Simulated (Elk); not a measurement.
# Hf (P6_3/mmc) in Elk: further runs

One crystal, Hf, is run at these levels: PBEsol, LDA; tasks: band structure, equation of state.

Program: Elk 11.2.3 (patched build). These are calculated values, not measurements. Logs are shortened: lines on timing, memory, paths and dates and some standing lists are left out, and cuts for length are marked.

## (1) Starting point

It takes space group P6_3/mmc (No. 194, hexagonal). The conventional cell has a = 3.197 Å, b = 3.197 Å, c = 5.058 Å, α = 90.00°, β = 90.00°, γ = 120.00°. Around Hf (site symmetry -6m2) lie 12 Hf at 3.13 to 3.20 Å.

## (2) Band structure, PBEsol, 19.02 Å³/atom (volume scaled by 0.85)

elk.in reads:

```
tasks
  0
  21

xctype
  22

rgkmax
  8.0

gmaxvr
  14.0

lmaxapw
  10

lmaxo
  10

nrmtscf
  1.5

nempty
  8

epspot
  1e-06

epsengy
  1e-05

maxscl
  120

stype
  3

swidth
  0.001837466

tforce
  .true.

plot1d
  8 80
  0.0 0.0 0.0
  0.5 0.0 0.0
  0.3333333333 0.3333333333 0.0
  0.0 0.0 0.0
  0.0 0.0 0.5
  0.5 0.0 0.5
  0.3333333333 0.3333333333 0.5
  0.0 0.0 0.5

sppath
  './'

avec
  5.72234085559 0.00000000000 0.00000000000
  -2.86117042780 4.95569255019 0.00000000000
  0.00000000000 0.00000000000 9.05385415563

atoms
  1
  'Hf.in'
  2
  0.6666666667 0.3333333333 0.7500000000   0.000 0.000 0.000
  0.3333333333 0.6666666667 0.2500000000   0.000 0.000 0.000

ngridk
  10 10 5
```

Hf.in reads:

```
 'Hf'                                       : spsymb
 'hafnium'                                  : spname
  -72.0000                                  : spzn
   325367.3659                              : spmass
  0.235702E-06    2.6600    52.7922    700    : rminsp, rmt, rmaxsp, nrmt
  21                                        : nstsp
   1   0   1   2.00000  T                   : nsp, lsp, ksp, occsp, spcore
   2   0   1   2.00000  T
   2   1   1   2.00000  T
   2   1   2   4.00000  T
   3   0   1   2.00000  T
   3   1   1   2.00000  T
   3   1   2   4.00000  T
   3   2   2   4.00000  T
   3   2   3   6.00000  T
   4   0   1   2.00000  T
   4   1   1   2.00000  T
   4   1   2   4.00000  T
   4   2   2   4.00000  T
   4   2   3   6.00000  T
   4   3   3   6.00000  F
   4   3   4   8.00000  F
   5   0   1   2.00000  F
   5   1   1   2.00000  F
   5   1   2   4.00000  F
   5   2   2   2.00000  F
   6   0   1   2.00000  F
   1                                        : apword
    0.1500   0  F                           : apwe0, apwdm, apwve
   0                                        : nlx
   7                                        : nlorb
   0   2                                    : lorbl, lorbord
    0.1500   0  F                           : lorbe0, lorbdm, lorbve
    0.1500   1  F
   1   2                                    : lorbl, lorbord
    0.1500   0  F                           : lorbe0, lorbdm, lorbve
    0.1500   1  F
   2   2                                    : lorbl, lorbord
    0.1500   0  F                           : lorbe0, lorbdm, lorbve
    0.1500   1  F
   3   2                                    : lorbl, lorbord
    0.1500   0  F                           : lorbe0, lorbdm, lorbve
    0.1500   1  F
   3   2                                    : lorbl, lorbord
    0.1500   0  F                           : lorbe0, lorbdm, lorbve
   -0.5852   0  T
   0   2                                    : lorbl, lorbord
    0.1500   0  F                           : lorbe0, lorbdm, lorbve
   -2.4529   0  T
   1   2                                    : lorbl, lorbord
    0.1500   0  F                           : lorbe0, lorbdm, lorbve
   -1.2221   0  T
```

Potentials or basis: APW+lo.

Command:

```bash
> OMP_NUM_THREADS=2 elk
```

INFO.OUT:

```text
┌─────────────────────────┐
│ Elk code version 11.2.3 │
└─────────────────────────┘

All units are atomic (Hartree, Bohr, etc.)

┌─────────────────────────────────────────────────┐
│ Ground-state run starting from atomic densities │
└─────────────────────────────────────────────────┘

Lattice vectors :
   5.722340856       0.000000000       0.000000000
  -2.861170428       4.955692550       0.000000000
   0.000000000       0.000000000       9.053854156

Reciprocal lattice vectors :
   1.098009620      0.6339361495      -0.000000000
   0.000000000       1.267872299       0.000000000
   0.000000000      -0.000000000      0.6939790722

Unit cell volume      :    256.7506624
Brillouin zone volume :   0.9661132366

Muffin-tin inner radius fraction :   0.1000000000E-01

Nuclei treated as point charges

Species : 1 (Hf)
 parameters loaded from : Hf.in
 name : hafnium
 nuclear charge    :   -72.00000000
 electronic charge :    72.00000000
 atomic mass :    325367.3659
 muffin-tin radius :    2.660000000
 number of radial points in muffin-tin :   1049
 inner part over the whole radius :   0.9993481237E-02
 number on inner part of muffin-tin    :    759
 approximate nuclear radius :   0.1000320365E-03
 number of mesh points to nuclear radius :    408
 atomic positions (lattice), magnetic fields (Cartesian) :
  1 :   0.16666667  0.33333333  0.25000000    0.00000000  0.00000000  0.00000000
  2 :  -0.16666667 -0.33333333 -0.25000000    0.00000000  0.00000000  0.00000000

Total number of atoms per unit cell :    2
Total muffin-tin volume :    157.6752451
 ratio of muffin-tin to unit cell volume :   0.6141181630

Spin treatment :
 spin-unpolarised

Number of Bravais lattice symmetries :   24
Number of crystal symmetries         :   24
Crystal has inversion symmetry
Real symmetric eigensolver will be used

k-point grid :     10    10     5
k-point offset :    0.000000000       0.000000000       0.000000000
k-point set is reduced with full crystal symmetry group
Total number of k-points :       42

Muffin-tin radius times maximum |G+k| :    8.000000000
 using average radius
Maximum |G+k| for APW functions       :    3.007518797
Maximum (1/2)|G+k|²                   :    4.522584657
Maximum |G| for potential and density :    14.00000000
Constant for pseudocharge density :    9
 order of it for each species :   16
 order of it for pair densities of each species (exact exchange by exxq0 0: 20) :   13
Radial integration step length :    1

G-vector grid sizes :     27    27    42
Number of G-vectors :    11891

Maximum angular momentum used for
 APW functions            :   10
 outer part of muffin-tin :   10
 inner part of muffin-tin :    2

Total nuclear charge    :   -144.0000000
Total core charge       :    92.00000000
Total valence charge    :    52.00000000
Total excess charge     :    0.000000000
Total electronic charge :    144.0000000

Effective Wigner radius, rₛ :   0.7522349204

Number of empty states         :     16
Total number of valence states :     43
Total number of core states    :     92

Third-order local-orbitals added for an l without core states : T
Total number of local-orbitals :     68

Exchange-correlation functional :     22     0     0
 PBEsol, Phys. Rev. Lett. 100, 136406 (2008)
 gradient requirement :    1
 generalised gradient approximation (GGA)

Smearing type :    3
[... 16 lines left out ...]

Energies :
 Fermi                       :     0.27754515889636
 sum of occupied eigenvalues :     -18457.335474727
 electron kinetic            :      33754.476438156
 core electron kinetic       :      32684.405749833
 Coulomb                     :     -63331.201240589
 Coulomb potential           :     -51414.461724078
 nuclear-nuclear             :     -2967.5317773620
 electron-nuclear            :     -69379.384315894
 Madelung                    :     -37623.970378551
 xc potential                :     -797.35018880609
 exchange                    :     -600.55134725300
 correlation                 :     -9.7255538381673
 electron entropic           :    -0.22703191176404E-03
 total energy                :     -30187.001930556

Density of states at Fermi energy :    18.36149633
 (states/Hartree/unit cell)

Estimated indirect band gap :   0.5696463555E-02
 from k-point 7 to k-point 16
Estimated direct band gap   :   0.1058087454E-01
 at k-point 42

Charges :
 core                        :    92.00000000
 valence                     :    52.00000000
 interstitial                :    3.317190369
 muffin-tins (core leakage)
  species : 1 (Hf)
   atom 1                    :    70.34140482     ( -0.7432930715E-08)
   atom 2                    :    70.34140482     ( -0.7432930715E-08)
 total in muffin-tins        :    140.6828096
 total calculated charge     :    143.9999878
 total charge                :    144.0000000
 error                       :   0.1223297087E-04

┌─────────────────┐
│ Loop number : 2 │
└─────────────────┘

Energies :
 Fermi                       :     0.27872518052582
 sum of occupied eigenvalues :     -18457.387141493
 electron kinetic            :      33754.474576491
 core electron kinetic       :      32684.304322437
 Coulomb                     :     -63331.538440343
 Coulomb potential           :     -51414.262193514
 nuclear-nuclear             :     -2967.5317773620
 electron-nuclear            :     -69380.254478115
 Madelung                    :     -37624.407343586
 xc potential                :     -797.59952447030
 exchange                    :     -600.56686962265
 correlation                 :     -9.7257075453468
 electron entropic           :    -0.22755798384136E-03
 total energy                :     -30187.356668578

Density of states at Fermi energy :    18.39739791
 (states/Hartree/unit cell)

Estimated indirect band gap :   0.5696522905E-02
 from k-point 7 to k-point 16
Estimated direct band gap   :   0.1057166531E-01
 at k-point 42

Charges :
 core                        :    92.00000000
 valence                     :    52.00000000
 interstitial                :    3.315337506
 muffin-tins (core leakage)
  species : 1 (Hf)
   atom 1                    :    70.34233125     ( -0.9145246338E-08)
   atom 2                    :    70.34233125     ( -0.9145246338E-08)
 total in muffin-tins        :    140.6846625
 total calculated charge     :    143.9999878
 total charge                :    144.0000000
 error                       :   0.1224617984E-04

RMS change in Kohn-Sham potential (target) :   0.1142637614     (  0.1000000000E-05)
Absolute change in total energy (target)   :   0.3547380216     (  0.1000000000E-04)

[... 13 loops left out; their totals and residuals stand in TOTENERGY.OUT and RMSDVS.OUT ...]

┌──────────────────┐
│ Loop number : 16 │
└──────────────────┘

Energies :
 Fermi                       :     0.41734990189312
 sum of occupied eigenvalues :     -18445.607180208
 electron kinetic            :      33765.240636369
 core electron kinetic       :      32685.743444585
 Coulomb                     :     -63341.010344186
 Coulomb potential           :     -51406.486190263
 nuclear-nuclear             :     -2967.5317773620
 electron-nuclear            :     -69407.091361832
 Madelung                    :     -37637.767249055
 xc potential                :     -804.36162631420
 exchange                    :     -601.05807066026
 correlation                 :     -9.7307617011122
 electron entropic           :    -0.27880233717601E-03
 total energy                :     -30186.558818981

Density of states at Fermi energy :    22.48727149
 (states/Hartree/unit cell)

Estimated indirect band gap :   0.5785280504E-02
 from k-point 42 to k-point 29
Estimated direct band gap   :   0.9886281191E-02
 at k-point 42

Charges :
 core                        :    92.00000000
 valence                     :    52.00000000
 interstitial                :    3.212733186
 muffin-tins (core leakage)
  species : 1 (Hf)
   atom 1                    :    70.39363341     ( -0.7294750759E-07)
   atom 2                    :    70.39363341     ( -0.7294750759E-07)
 total in muffin-tins        :    140.7872668
 total calculated charge     :    143.9999872
 total charge                :    144.0000000
 error                       :   0.1282411841E-04

RMS change in Kohn-Sham potential (target) :   0.7473747652E-08 (  0.1000000000E-05)
Absolute change in total energy (target)   :   0.5494817742E-05 (  0.1000000000E-04)

Convergence targets achieved

┌──────────────────┐
│ Loop number : 17 │
└──────────────────┘

Energies :
 Fermi                       :     0.41734990317232
 sum of occupied eigenvalues :     -18445.607180518
 electron kinetic            :      33765.240636141
 core electron kinetic       :      32685.743444381
 Coulomb                     :     -63341.010344270
 Coulomb potential           :     -51406.486190119
 nuclear-nuclear             :     -2967.5317773620
 electron-nuclear            :     -69407.091362191
 Madelung                    :     -37637.767249210
 xc potential                :     -804.36162653967
 exchange                    :     -601.05807066474
 correlation                 :     -9.7307617009805
 electron entropic           :    -0.27880236325383E-03
 total energy                :     -30186.558819297

Density of states at Fermi energy :    22.48727399
 (states/Hartree/unit cell)

Estimated indirect band gap :   0.5785279393E-02
 from k-point 42 to k-point 29
Estimated direct band gap   :   0.9886280997E-02
 at k-point 42

Charges :
 core                        :    92.00000000
 valence                     :    52.00000000
 interstitial                :    3.212733161
 muffin-tins (core leakage)
  species : 1 (Hf)
   atom 1                    :    70.39363342     ( -0.7294929816E-07)
   atom 2                    :    70.39363342     ( -0.7294929816E-07)
 total in muffin-tins        :    140.7872668
 total calculated charge     :    143.9999872
 total charge                :    144.0000000
 error                       :   0.1282411515E-04

┌──────────────────────────────┐
│ Self-consistent loop stopped │
└──────────────────────────────┘

Wrote STATE.OUT

Warning : forces can be off the total's slope at a low rgkmax or by a GGA

Forces :
 species :    1 (Hf)
  atom :    1
   Hellmann-Feynman          :     0.00000000    0.00000000   -0.00000000
   IBS                       :    -0.00000000   -0.00000000    0.00000000
   total force               :    -0.00000000   -0.00000000   -0.00000000
   total magnitude           :     0.00000000
  atom :    2
   Hellmann-Feynman          :    -0.00000000   -0.00000000    0.00000000
   IBS                       :     0.00000000    0.00000000   -0.00000000
   total force               :     0.00000000    0.00000000    0.00000000
   total magnitude           :     0.00000000
```

It took 50 s on 2 threads of Arm Neoverse V1, shared host; peak memory 0.17 GiB.

Results:

| Item | Value |
| --- | --- |
| Free energy | -821418.1115 eV |
| Band gap along the path | none (metal or under the smearing width) |
| Density of states at the Fermi level | 0.83 states/eV per cell |

Caveat: spin-orbit coupling is left out, which moves the levels of the heavy elements.

## (3) Band structure, PBEsol, 20.14 Å³/atom (volume scaled by 0.9)

elk.in, as its differences from that of step 2:

```diff
@@ -58,5 +58,5 @@
 avec
-  5.72234085559 0.00000000000 0.00000000000
-  -2.86117042780 4.95569255019 0.00000000000
-  0.00000000000 0.00000000000 9.05385415563
+  5.83241275741 0.00000000000 0.00000000000
+  -2.91620637870 5.05101761325 0.00000000000
+  0.00000000000 0.00000000000 9.22800927343
```

Hf.in is that of step 2.

Potentials or basis: APW+lo.

Command:

```bash
> OMP_NUM_THREADS=2 elk
```

It took 51 s on 2 threads of Arm Neoverse V1, shared host; peak memory 0.17 GiB.

Results (log left out):

* Free energy: -821418.2954 eV
* Band gap along the path: none (metal or under the smearing width)
* Density of states at the Fermi level: 0.74 states/eV per cell

Caveat: spin-orbit coupling is left out, which moves the levels of the heavy elements.

## (4) Band structure, PBEsol, 21.26 Å³/atom (volume scaled by 0.95)

elk.in, as its differences from that of step 3:

```diff
@@ -58,5 +58,5 @@
 avec
-  5.83241275741 0.00000000000 0.00000000000
-  -2.91620637870 5.05101761325 0.00000000000
-  0.00000000000 0.00000000000 9.22800927343
+  5.93847979515 0.00000000000 0.00000000000
+  -2.96923989757 5.14287436255 0.00000000000
+  0.00000000000 0.00000000000 9.39582791862
```

Hf.in is that of step 3.

Command:

```bash
> OMP_NUM_THREADS=2 elk
```

Run time: 54 s. Hardware: 2 threads of Arm Neoverse V1, shared host; peak memory 0.17 GiB.

The run converged. Its results:

```yaml
Free_energy: -821418.3658 eV
Band_gap_along_the_path: none (metal or under the smearing width)
Density_of_states_at_the_Fermi_level: 1.00 states/eV per cell
```

Caveat: spin-orbit coupling is left out, which moves the levels of the heavy elements.

## (5) Band structure, PBEsol, 22.38 Å³/atom

elk.in, as its differences from that of step 4:

```diff
@@ -58,5 +58,5 @@
 avec
-  5.93847979515 0.00000000000 0.00000000000
-  -2.96923989757 5.14287436255 0.00000000000
-  0.00000000000 0.00000000000 9.39582791862
+  6.04088750259 0.00000000000 0.00000000000
+  -3.02044375130 5.23156203869 0.00000000000
+  0.00000000000 0.00000000000 9.55785679313
```

Hf.in is that of step 4.

Command:

```bash
> OMP_NUM_THREADS=2 elk
```

Wall time 55 s (2 threads of Arm Neoverse V1, shared host); peak memory 0.17 GiB.

It converged, with:

```yaml
Free_energy: -821418.3451 eV
Band_gap_along_the_path: none (metal or under the smearing width)
Density_of_states_at_the_Fermi_level: 1.26 states/eV per cell
```

Caveat: spin-orbit coupling is left out, which moves the levels of the heavy elements.

## (6) Band structure, PBEsol, 23.50 Å³/atom (volume scaled by 1.05)

elk.in, as its differences from that of step 5:

```diff
@@ -58,5 +58,5 @@
 avec
-  6.04088750259 0.00000000000 0.00000000000
-  -3.02044375130 5.23156203869 0.00000000000
-  0.00000000000 0.00000000000 9.55785679313
+  6.13993604951 0.00000000000 0.00000000000
+  -3.06996802475 5.31734059654 0.00000000000
+  0.00000000000 0.00000000000 9.71457082350
```

Hf.in is that of step 5.

Potentials or basis: APW+lo.

Command:

```bash
> OMP_NUM_THREADS=2 elk
```

Run time: 55 s. Hardware: 2 threads of Arm Neoverse V1, shared host; peak memory 0.17 GiB.

The run converged. Its results:

- Free energy: -821418.2583 eV
- Band gap along the path: none (metal or under the smearing width)
- Density of states at the Fermi level: 1.52 states/eV per cell

Caveat: spin-orbit coupling is left out, which moves the levels of the heavy elements.

## (7) Band structure, PBEsol, 24.62 Å³/atom (volume scaled by 1.1)

elk.in, as its differences from that of step 6:

```diff
@@ -58,5 +58,5 @@
 avec
-  6.13993604951 0.00000000000 0.00000000000
-  -3.06996802475 5.31734059654 0.00000000000
-  0.00000000000 0.00000000000 9.71457082350
+  6.23588804867 0.00000000000 0.00000000000
+  -3.11794402424 5.40043746541 0.00000000000
+  0.00000000000 0.00000000000 9.86638551401
```

Hf.in is that of step 6.

Command:

```bash
> OMP_NUM_THREADS=2 elk
```

It took 56 s on 2 threads of Arm Neoverse V1, shared host; peak memory 0.16 GiB.

It converged, with:

```yaml
Free_energy: -821418.1113 eV
Band_gap_along_the_path: none (metal or under the smearing width)
Density_of_states_at_the_Fermi_level: 1.84 states/eV per cell
```

Caveat: spin-orbit coupling is left out, which moves the levels of the heavy elements.

## (8) Equation of state, LDA, 21.04 Å³/atom (volume scaled by 0.94)

elk.in reads:

```
tasks
  0

xctype
  3

rgkmax
  10.0

gmaxvr
  20.0

lmaxapw
  10

lmaxo
  10

nrmtscf
  1.5

nxlo
  2

lorbcnd
  .true.

nempty
  8

epspot
  1e-06

epsengy
  1e-05

maxscl
  120

stype
  3

swidth
  0.001837466

tforce
  .true.

sppath
  './'

avec
  5.91756948179 0.00000000000 0.00000000000
  -2.95878474099 5.12476549996 0.00000000000
  0.00000000000 0.00000000000 9.36274374372

atoms
  1
  'Hf.in'
  2
  0.6666666667 0.3333333333 0.7500000000   0.000 0.000 0.000
  0.3333333333 0.6666666667 0.2500000000   0.000 0.000 0.000

ngridk
  10 10 5
```

Hf.in, as its differences from that of step 7:

```diff
@@ -4,3 +4,3 @@
    325367.3659                              : spmass
-  0.235702E-06    2.6600    52.7922    700    : rminsp, rmt, rmaxsp, nrmt
+  0.235702E-06    2.7800    52.7922    700    : rminsp, rmt, rmaxsp, nrmt
   21                                        : nstsp
```

Potentials or basis: APW+lo converged.

Command:

```bash
> OMP_NUM_THREADS=2 elk
```

It took 71 s on 2 threads of Arm Neoverse V2, shared host; peak memory 0.22 GiB.

Results (log left out):

| Item | Value |
| --- | --- |
| Free energy | -821175.3646 eV |
| Band gap on the k mesh | none (metal or under the smearing width) |
| Density of states at the Fermi level | 0.89 states/eV per cell |

## (9) Equation of state, LDA, 21.49 Å³/atom (volume scaled by 0.96)

elk.in, as its differences from that of step 8:

```diff
@@ -52,5 +52,5 @@
 avec
-  5.91756948179 0.00000000000 0.00000000000
-  -2.95878474099 5.12476549996 0.00000000000
-  0.00000000000 0.00000000000 9.36274374372
+  5.95924387942 0.00000000000 0.00000000000
+  -2.97962193971 5.16085658704 0.00000000000
+  0.00000000000 0.00000000000 9.42868073114
```

Hf.in is that of step 8.

Potentials or basis: APW+lo converged.

Command:

```bash
> OMP_NUM_THREADS=2 elk
```

It took 72 s on 2 threads of Arm Neoverse V2, shared host; peak memory 0.24 GiB.

Results (log left out):

| Quantity | Value |
| --- | --- |
| Free energy | -821175.3501 eV |
| Band gap on the k mesh | none (metal or under the smearing width) |
| Density of states at the Fermi level | 1.00 states/eV per cell |

(Continued in part 2 of 2.)
